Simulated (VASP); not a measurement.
# ZrH (P4_2/mmc) in VASP: further runs

One crystal, ZrH, is run at these levels: PBE; tasks: relaxation of cell and atoms.

Everything below comes from runs of VASP 6.6.1. Logs are shortened: lines on timing, memory, paths and dates and some standing lists are left out, and cuts for length are marked.

## (1) The structure

Symmetry: P4_2/mmc, No. 131, tetragonal system. Conventional cell: a = 3.243 Å, b = 3.243 Å, c = 4.948 Å, α = 90.00°, β = 90.00°, γ = 90.00°. Around Zr (site symmetry mmm) lie 4 H at 2.04 Å. H (site symmetry -4m2) is surrounded by 4 Zr at 2.04 Å.

## (2) Relaxation of cell and atoms, PBE

INCAR reads:

```
SYSTEM = ZrH
PREC = Accurate ; ENCUT = 520
EDIFF = 1E-6 ; ISMEAR = 0
SIGMA = 0.1 ; LREAL = .False.
LASPH = .True. ; NELM = 120
ALGO = Normal ; ISIF = 3
LWAVE = .False. ; LCHARG = .False.
GGA = PE ; IBRION = 2
NSW = 90 ; EDIFFG = -0.01
```

KPOINTS reads:

```
regular mesh
0
Gamma
  11 11 7
  0 0 0
```

POSCAR reads:

```
ZrH
1.0
    3.2427916500      0.0000000000      0.0000000000
    0.0000000000      3.2427916500      0.0000000000
    0.0000000000      0.0000000000      4.9479999500
Zr H
2 2
Direct
    0.0000000000      0.5000000000      0.0000000000
    0.5000000000      0.0000000000      0.5000000000
    0.0000000000      0.0000000000      0.7500000000
    0.0000000000      0.0000000000      0.2500000000
```

Potentials or basis: VASP PAW PBE potentials, release 64 (Zr_sv, H).

The run is started by

```console
$ cat potpaw_PBE.64/Zr_sv/POTCAR potpaw_PBE.64/H/POTCAR > POTCAR
$ mpirun -np 1 vasp_std > vasp.out
```

OUTCAR:

```text
SYSTEM = ZrH
   PREC = Accurate
   ENCUT = 520
   EDIFF = 1E-6
   ISMEAR = 0
   LREAL = .False.
   LASPH = .True.
   NELM = 120
   ISIF = 3
   GGA = PE
   IBRION = 2
   NSW = 90
   EDIFFG = -0.01

 ion  position               nearest neighbor table
   1  0.000  0.500  0.000-   3 2.04   4 2.04   3 2.04   4 2.04   2 3.37   2 3.37   2 3.37   2 3.37
                             2 3.37   2 3.37   2 3.37   2 3.37
   2  0.500  0.000  0.500-   3 2.04   4 2.04   3 2.04   4 2.04   1 3.37   1 3.37   1 3.37   1 3.37
                             1 3.37   1 3.37   1 3.37   1 3.37
   3  0.000  0.000  0.750-   1 2.04   2 2.04   1 2.04   2 2.04
   4  0.000  0.000  0.250-   1 2.04   2 2.04   1 2.04   2 2.04

  LATTYP: Found a simple tetragonal cell.
 ALAT       =     3.2427916500
 C/A-ratio  =     1.5258457786

  Lattice vectors:

 A1 = (   3.2427916500,   0.0000000000,   0.0000000000)
 A2 = (   0.0000000000,   3.2427916500,   0.0000000000)
 A3 = (   0.0000000000,   0.0000000000,   4.9479999500)

Analysis of symmetry for initial positions (statically):
=====================================================================
 Subroutine PRICEL returns:
 Original cell was already a primitive cell.

 Routine SETGRP: Setting up the symmetry group for a
 simple tetragonal supercell.

 Subroutine GETGRP returns: Found 16 space group operations
 (whereof  8 operations were pure point group operations)
 out of a pool of 16 trial point group operations.

The static configuration has the point symmetry D_2h.
 The point group associated with its full space group is D_4h.

Analysis of symmetry for dynamics (positions and initial velocities):
=====================================================================
 Subroutine PRICEL returns:
 Original cell was already a primitive cell.

 Routine SETGRP: Setting up the symmetry group for a
 simple tetragonal supercell.

 Subroutine GETGRP returns: Found 16 space group operations
 (whereof  8 operations were pure point group operations)
 out of a pool of 16 trial point group operations.

The dynamic configuration has the point symmetry D_2h.
 The point group associated with its full space group is D_4h.

 Subroutine INISYM returns: Found 16 space group operations
 (whereof  8 operations are pure point group operations),
 and found     1 'primitive' translations

----------------------------------------------------------------------------------------

                                     Primitive cell

  volume of cell :      52.0317

  direct lattice vectors                    reciprocal lattice vectors
     3.242791650  0.000000000  0.000000000     0.308376272  0.000000000  0.000000000
     0.000000000  3.242791650  0.000000000     0.000000000  0.308376272  0.000000000
     0.000000000  0.000000000  4.947999950     0.000000000  0.000000000  0.202101861

  length of vectors
     3.242791650  3.242791650  4.947999950     0.308376272  0.308376272  0.202101861

  position of ions in fractional coordinates (direct lattice)
     0.000000000  0.500000000  0.000000000
     0.500000000  0.000000000  0.500000000
     0.000000000  0.000000000  0.750000000
     0.000000000  0.000000000  0.250000000

  ion indices of the primitive-cell ions
   primitive index   ion index
                 1           1
                 2           2
                 3           3
                 4           4

----------------------------------------------------------------------------------------

 KPOINTS: regular mesh

Automatic generation of k-mesh.
 Grid dimensions read from file:
 generate k-points for:   11   11    7

 Generating k-lattice:

  Cartesian coordinates                     Fractional coordinates (reciprocal lattice)
     0.028034207  0.000000000  0.000000000     0.090909091  0.000000000  0.000000000
     0.000000000  0.028034207  0.000000000     0.000000000  0.090909091  0.000000000
     0.000000000  0.000000000  0.028871694     0.000000000  0.000000000  0.142857143

  Length of vectors
     0.028034207  0.028034207  0.028871694

  Shift w.r.t. Gamma in fractional coordinates (k-lattice)
     0.000000000  0.000000000  0.000000000

 Subroutine IBZKPT returns following result:
 ===========================================

 Found     84 irreducible k-points:

 Following reciprocal coordinates:
            Coordinates               Weight
  0.000000  0.000000  0.000000      1.000000
  0.090909  0.000000  0.000000      4.000000
  0.181818  0.000000  0.000000      4.000000
  0.272727  0.000000  0.000000      4.000000
  0.363636  0.000000  0.000000      4.000000
  0.454545  0.000000  0.000000      4.000000
[... 16 lines left out ...]
  0.090909  0.000000  0.142857      8.000000
  0.181818  0.000000  0.142857      8.000000
 [... further k-points ...]
   k-points           NKPTS =     84   k-points in BZ     NKDIM =     84   number of bands    NBANDS=     17
   number of dos      NEDOS =    301   number of ions     NIONS =      4
   total plane-waves  NPLWV =  23040
   dimension x,y,z NGX =    24 NGY =   24 NGZ =   40
   dimension x,y,z NGXF=    48 NGYF=   48 NGZF=   80
   ions per type =               2   2
   NGX,Y,Z   is equivalent  to a cutoff of  12.30, 12.30, 13.44 a.u.
   NGXF,Y,Z  is equivalent  to a cutoff of  24.61, 24.61, 26.88 a.u.
 SYSTEM =  ZrH
   PREC   = accura    normal or accurate (medium, high low for compatibility)
   ISTART =      0    job   : 0-new  1-cont  2-samecut
   ICHARG =      2    charge: 1-file 2-atom 10-const
   ISPIN  =      1    spin polarized calculation?
   LNONCOLLINEAR =      F non collinear calculations
   LSORBIT =      F    spin-orbit coupling
   LASPH  =      T    aspherical Exc in radial PAW
   ENCUT  =  520.0 eV  38.22 Ry    6.18 a.u.   6.03  6.03  9.20*2*pi/ulx,y,z
   NELM   =    120;   NELMIN=  2; NELMDL= -5     # of ELM steps
   EDIFF  = 0.1E-05   stopping-criterion for ELM
   LREAL  =      F    real-space projection
   EDIFFG = -.1E-01   stopping-criterion for IOM
   NSW    =     90    number of steps for IOM
   IBRION =      2    ionic relax: 0-MD 1-quasi-New 2-CG
   NFREE  =      1    steps in history (QN), initial steepest desc. (CG)
   ISIF   =      3    stress and relaxation
   ISYM   =      2    0-nonsym 1-usesym 2-fastsym
   POTIM  = 0.5000    time-step for ionic-motion
   TEBEG  =    0.0;   TEEND  =   0.0 temperature during run
   PSTRESS=    0.0 pullay stress
   NELECT =      26.0000    total number of electrons
   NUPDOWN=      -1.0000    fix difference up-down
   EMIN   =  10.00;   EMAX   =-10.00  energy-range for DOS
   EFERMI =   0.00;   METHOD = LEGACY
   ISMEAR =     0;   SIGMA  =   0.10  broadening in eV -4-tet -1-fermi 0-gaus
   EFERMI_NEDOS =   21; number of points for ismear=-14 and -15
   IALGO  =     38    algorithm
   IMIX   =      4    mixing-type and parameters
     AMIX     =   0.40;   BMIX     =  1.00
     AMIX_MAG =   1.60;   BMIX_MAG =  1.00
  volume/ion in A,a.u.               =      13.01        87.78
  Fermi-wavevector in a.u.,A,eV,Ry     =   1.299102  2.454947 22.962101  1.687667
  Thomas-Fermi vector in A             =   2.430388
   LORBIT       =      0    0 simple, 1 ext, 2 COOP (PROOUT), +10 PAW based schemes
   GGA     = PE    functional components
   LHFCALC =     F    Hartree Fock is set to
   AEXX    =    0.0000 exact exchange contribution
   IVDW    =     0    specifies the selected vdW correction
   LEPSILON=     F    determine dielectric tensor
   LRPA    =     F    only Hartree local field effects (RPA)
 conjugate gradient relaxation of ions
 non-spin polarized calculation
 Gauss-broadening in eV      SIGMA  =   0.10
  energy-cutoff  :      520.00
  volume of cell :       52.03
 maximum number of plane-waves:      1422
   NGX = 13   NGY = 13   NGZ = 19

--------------------------------------- Ionic step        1  -------------------------------------------

 number of electron      25.9999998 magnetization

 Free energy of the ion-electron system (eV)
  ---------------------------------------------------
  ext. energy  EPLUGINS =         0.00000000
  ---------------------------------------------------
  free energy    TOTEN  =       -25.53459967 eV

  energy without entropy =      -25.52403202  energy(sigma->0) =      -25.52931584

------------------------ aborting loop because EDIFF is reached ----------------------------------------

  FORCE on cell =-STRESS in cart. coord.  units (eV):
  Direction    XX          YY          ZZ          XY          YZ          ZX
  --------------------------------------------------------------------------------------
  -------------------------------------------------------------------------------------
  Total        0.2607570      0.2607570      0.5568650      0.0000000      0.0000000      0.0000000
  in kB        8.0293190      8.0293190     17.1471805      0.0000000      0.0000000      0.0000000
  external PRESSURE =      11.0686062 kB  Pullay stress =       0.0000000 kB

 VOLUME and BASIS-vectors are now :
 -----------------------------------------------------------------------------
  energy-cutoff  :      520.00
  volume of cell :       52.03
      direct lattice vectors                 reciprocal lattice vectors
     3.242791650  0.000000000  0.000000000     0.308376272  0.000000000  0.000000000
     0.000000000  3.242791650  0.000000000     0.000000000  0.308376272  0.000000000
     0.000000000  0.000000000  4.947999950     0.000000000  0.000000000  0.202101861
[... 115 lines left out ...]
 POSITION                                       TOTAL-FORCE (eV/Angst)
 -----------------------------------------------------------------------------------
      0.00000      1.62386      4.98087         0.000000      0.000000      0.000000
      1.62386      0.00000      2.49044        -0.000000      0.000000      0.000000
      3.24772      0.00000      3.73565        -0.000000      0.000000     -0.000000
      0.00000      0.00000      1.24522        -0.000000      0.000000     -0.000000
 -----------------------------------------------------------------------------------
    total drift:                                0.000000      0.000000     -0.000000

  FREE ENERGIE OF THE ION-ELECTRON SYSTEM (eV)
  ---------------------------------------------------
  free  energy   TOTEN  =       -25.5369328747 eV

  energy  without entropy=      -25.5258888894  energy(sigma->0) =      -25.53141088

--------------------------------------- Ionic step        5  -------------------------------------------

 number of electron      25.9999998 magnetization

 Free energy of the ion-electron system (eV)
  ---------------------------------------------------
  ext. energy  EPLUGINS =         0.00000000
  ---------------------------------------------------
  free energy    TOTEN  =       -25.53717012 eV

  energy without entropy =      -25.52562118  energy(sigma->0) =      -25.53139565

 E-fermi :   8.1728     XC(G=0): -10.9935

 val. band max:        8.1714928227   @ k =   0.2727   0.1818   0.4286
 cond. band min:       8.1769091513   @ k =   0.0909   0.0000   0.1429
 fundamental gap:      0.0054163285
 Fermi energy:         8.1728299923

 k-point     1 :       0.0000    0.0000    0.0000
  band No.  band energies     occupation
      1     -40.8083      2.00000
      2     -40.7085      2.00000
      3     -19.1603      2.00000
      4     -18.6729      2.00000
      5     -18.6729      2.00000
      6     -18.4925      2.00000
[... 9 lines left out ...]
     16      10.3345      0.00000
     17      11.5252      0.00000
[... 441 lines left out ...]
 k-point    24 :       0.1818    0.0000    0.1429
  band No.  band energies     occupation
      1     -40.7839      2.00000
      2     -40.7081      2.00000
      3     -19.0775      2.00000
      4     -18.8058      2.00000
      5     -18.6441      2.00000
      6     -18.6436      2.00000
[... 9 lines left out ...]
     16      10.4368      0.00000
     17      11.0580      0.00000

 [... further k-points ...]

------------------------ aborting loop because EDIFF is reached ----------------------------------------

  FORCE on cell =-STRESS in cart. coord.  units (eV):
  Direction    XX          YY          ZZ          XY          YZ          ZX
  --------------------------------------------------------------------------------------
  -------------------------------------------------------------------------------------
  Total       -0.0002950     -0.0002950     -0.0002073     -0.0000000      0.0000000      0.0000000
  in kB       -0.0090069     -0.0090069     -0.0063295     -0.0000000      0.0000000      0.0000000
  external PRESSURE =      -0.0081145 kB  Pullay stress =       0.0000000 kB

 VOLUME and BASIS-vectors are now :
 -----------------------------------------------------------------------------
  energy-cutoff  :      520.00
  volume of cell :       52.48
      direct lattice vectors                 reciprocal lattice vectors
     3.240940604  0.000000000  0.000000000     0.308552400 -0.000000000  0.000000000
     0.000000000  3.240940604  0.000000000    -0.000000000  0.308552400  0.000000000
     0.000000000  0.000000000  4.996695568     0.000000000  0.000000000  0.200132265

 POSITION                                       TOTAL-FORCE (eV/Angst)
 -----------------------------------------------------------------------------------
      3.24094      1.62047      0.00000        -0.000000      0.000000     -0.000000
      1.62047      0.00000      2.49835         0.000000      0.000000     -0.000000
      0.00000      0.00000      3.74752         0.000000      0.000000      0.000000
      0.00000      3.24094      1.24917         0.000000     -0.000000      0.000000
 -----------------------------------------------------------------------------------
    total drift:                                0.000000     -0.000000     -0.000000

  FREE ENERGIE OF THE ION-ELECTRON SYSTEM (eV)
  ---------------------------------------------------
  free  energy   TOTEN  =       -25.5371701204 eV

  energy  without entropy=      -25.5256211848  energy(sigma->0) =      -25.53139565

 reached required accuracy - stopping structural energy minimisation
```

It took 2.6 min on 1 thread of Intel Xeon Platinum 8488C (Sapphire Rapids), shared host; peak memory 0.2 GiB.

Results:

```
Free energy                            : -25.5372 eV
Relaxed volume                         : 13.12 Å³/atom
Relaxed cell                           : a = 3.241 Å, b = 3.241 Å, c = 4.997 Å, α = 90.00°, β = 90.00°, γ = 90.00°
Space group after relaxing (to 0.05 Å) : P4_2/mmc (No. 131)
Energy gained by relaxing              : 0.6 meV/atom
Ionic steps                            : 5
Pressure after relaxing                : 0.0 GPa
Band gap on the k mesh                 : none (metal or under the smearing width)
```

Step by step:
| step | energy change (eV) | largest force (eV/Å) | pressure (GPa) | volume (Å³) |
| --- | --- | --- | --- | --- |
| 1 | 0.0000 | 0.0000 | 1.11 | 52.03 |
| 2 | -0.0019 | 0.0000 | -0.43 | 52.71 |
| 3 | -0.0021 | 0.0000 | -0.10 | 52.56 |
| 4 | -0.0023 | 0.0000 | -0.07 | 52.54 |
| 5 | -0.0026 | 0.0000 | 0.00 | 52.48 |

Final structure:
```
CELL_PARAMETERS angstrom
3.24094 0.00000 0.00000
0.00000 3.24094 0.00000
0.00000 0.00000 4.99670
ATOMIC_POSITIONS crystal
Zr 0.00000 0.50000 0.00000
Zr 0.50000 0.00000 0.50000
H 0.00000 0.00000 0.75000
H 0.00000 0.00000 0.25000
```

Levels at points of the mesh, in eV from the Fermi level:
```
           k point  band 11  band 12  band 13  band 14  band 15  band 16
(0.00, 0.00, 0.00)    -2.99    -2.86    -0.01     0.70     0.70     2.16
```

PBE usually gives volumes a little too large and moduli too small. Zero-point motion and thermal expansion aren't in these numbers.

## (3) Relaxation of cell and atoms, PBE

This run uses another cell than the first one, of 13.12 Å³/atom, 1.009 times its volume.

INCAR reads:

```
SYSTEM = ZrH
PREC = Accurate ; ENCUT = 520
EDIFF = 1E-7 ; ISMEAR = 0
SIGMA = 0.1 ; LREAL = .False.
LASPH = .True. ; NELM = 120
ALGO = Normal ; ISIF = 3
LWAVE = .False. ; LCHARG = .False.
GGA = PE ; IBRION = 2
NSW = 60 ; EDIFFG = -0.005
POTIM = 0.3
```

KPOINTS is that of step 2.

POSCAR reads:

```
ZrH                                     
1.0
    3.2409406039      0.0000000000      0.0000000000
    0.0000000000      3.2409406039      0.0000000000
    0.0000000000      0.0000000000      4.9966955676
  Zr              H             
     2     2
Direct
     1.0000000000000000    0.5000000000000000    0.0000000000000000
     0.5000000000000000    0.0000000000000000    0.5000000000000000
     0.0000000000000000    0.0000000000000000    0.7500000000000000
     0.0000000000000000    1.0000000000000000    0.2500000000000000
```

Potentials or basis: VASP PAW PBE potentials, release 64 (Zr_sv, H).

The run is started by

```console
$ cat potpaw_PBE.64/Zr_sv/POTCAR potpaw_PBE.64/H/POTCAR > POTCAR
$ mpirun -np 1 vasp_std > vasp.out
```

Wall time 52 s (1 thread of Intel Xeon Platinum 8488C (Sapphire Rapids), shared host); peak memory 0.2 GiB.

Results (log left out):

```yaml
Free_energy: -25.5376 eV
Pressure_after_relaxing: 0.0 GPa
Band_gap_on_the_k_mesh: none (metal or under the smearing width)
```

Final structure:
```cif
data_structure
_symmetry_space_group_name_H-M 'P 1'
_symmetry_Int_Tables_number 1
_cell_length_a 3.2409
_cell_length_b 3.2409
_cell_length_c 4.9967
_cell_angle_alpha 90.000
_cell_angle_beta 90.000
_cell_angle_gamma 90.000
_cell_volume 52.48
loop_
_atom_site_label
_atom_site_type_symbol
_atom_site_fract_x
_atom_site_fract_y
_atom_site_fract_z
_atom_site_occupancy
Zr1 Zr 0.00000 0.50000 0.00000 1
Zr2 Zr 0.50000 0.00000 0.50000 1
H1 H 0.00000 0.00000 0.75000 1
H2 H 0.00000 0.00000 0.25000 1
```

Levels at points of the mesh, in eV from the Fermi level:
```tsv
k point	band 9	band 10	band 11	band 12	band 13	band 14	band 15	band 16	band 17
(0.00, 0.00, 0.00)	-8.50	-3.64	-2.99	-2.86	-0.01	0.70	0.70	2.16	3.35
```

Caveat: the relaxation stopped at its first step, so nothing moved.
